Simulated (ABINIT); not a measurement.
CaZn:

```
CELL_PARAMETERS angstrom
3.91817 0.00000 0.00000
-1.95909 3.39323 0.00000
0.00000 0.00000 4.33063
ATOMIC_POSITIONS crystal
Zn 0.66667 0.33333 0.50000
Ca 0.00000 0.00000 0.00000
```

The cell comes from a database or a generator and needn't be the stable form of this composition.

* Program: ABINIT 10.8.3 (patched build)
* Task: single point
* Functional: PBE
* Potentials or basis: JTH PAW PBE v2.0
* Cutoff: 599 eV
* k mesh: 8 × 8 × 6
* Occupations: fermi-dirac, width 0.05 eV
* Spin: no spin polarisation

On this cell: pressure -0.4 GPa; largest force under 0.003 eV/Å; band gap on the k mesh none (metal or under the smearing width).

The same run follows on a disturbed copy (atoms moved at random, drawn with an rms of 0.05 Å):

```
Zn Ca
1.0
     3.91817    0.00000    0.00000
    -1.95909    3.39323    0.00000
     0.00000    0.00000    4.33063
Zn Ca
1 1
Direct
  0.67775 0.34836 0.49861
  0.01683 0.01014 0.00393
```

Question: What changes?

Answer: The energy (extrapolated to zero smearing) moves by +0.8 meV/atom; pressure -0.4 GPa; largest force 0.085 eV/Å; band gap on the k mesh none (metal or under the smearing width).

Forces in eV/Å, atoms in the order of the input:
```
Zn   0.054 -0.029  0.058
Ca  -0.054  0.029 -0.058
```

Stress tensor (GPa, compression positive):
```
-0.14  0.20  0.01
 0.20  0.07 -0.01
 0.01 -0.01 -1.00
```

Of two timed runs behind this (PBE single point; inputs of 2 atoms), the shorter took 34 s of wall time and the longer 2.7 min, on one thread of Arm Neoverse V2. Launch command: `abinit run.abi > log 2>&1`. The hosts were shared with other jobs, which can slow a run.
